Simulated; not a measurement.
Runs of the program on SnS. Symmetry: Fm-3m, No. 225, cubic system. The conventional cell has a = 5.800 Å, b = 5.800 Å, c = 5.800 Å, α = 90.00°, β = 90.00°, γ = 90.00°. Sn (site symmetry m-3m) is surrounded by 6 S at 2.90 Å. S (site symmetry m-3m) has 6 Sn at 2.90 Å as nearest neighbours. Measurements of this composition are mostly on another form, of space group No. 62.

| task | level | spin | k mesh | smearing | points for each segment of the path | atoms under strain | gap on the mesh (eV) | pressure (GPa) |
| --- | --- | --- | --- | --- | --- | --- | --- | --- |
| phonons | PBEsol | off | 6 × 6 × 6 | fixed | - | - | 0.71 | - |
| Born charges | PBEsol | off | 8 × 8 × 8 | fixed | - | - | 0.66 | - |
| single point | PBE | off | 8 × 8 × 8 | gaussian 0.011 eV | - | - | 0.63 | (a) |
| band structure | PBE | SOC, no magnetisation | 6 × 6 × 6 | fermi-dirac 0.05 eV | 14 | - | - | 0.9 |
| elastic constants | PBE | off | 6 × 6 × 6 | fixed | - | relaxed | 0.63 | 0.9 |

Alike in all rows: potentials or basis built-in PAW; cell as given; cutoff (eV) 420.

Question: Estimate the missing entries.

Answer: (a) 1.3.

Caveats: spin-orbit coupling is left out, which moves the levels of the heavy elements (some runs); the PAW data sets come from PBE, with cores solved anew for the run's functional, which leaves a small shift of forces and pressure (some runs); some modes are imaginary (some runs).

A k mesh can miss the band edges, and rows without SOC leave out spin-orbit coupling on Sn.

Run times: 5 timed runs behind this took 0.78 to 81 s of wall time each (median 12 s), on 2 threads of Arm Neoverse V1. For example: PBE single point (2 atoms), 0.78 s; PBE elastic-constant run (2 atoms), 4.3 s; PBE band structure with spin-orbit coupling (2 atoms), 12 s; PBEsol phonon run, 81 s. This isn't a like-for-like benchmark. The hosts were shared, and the program was a development build.
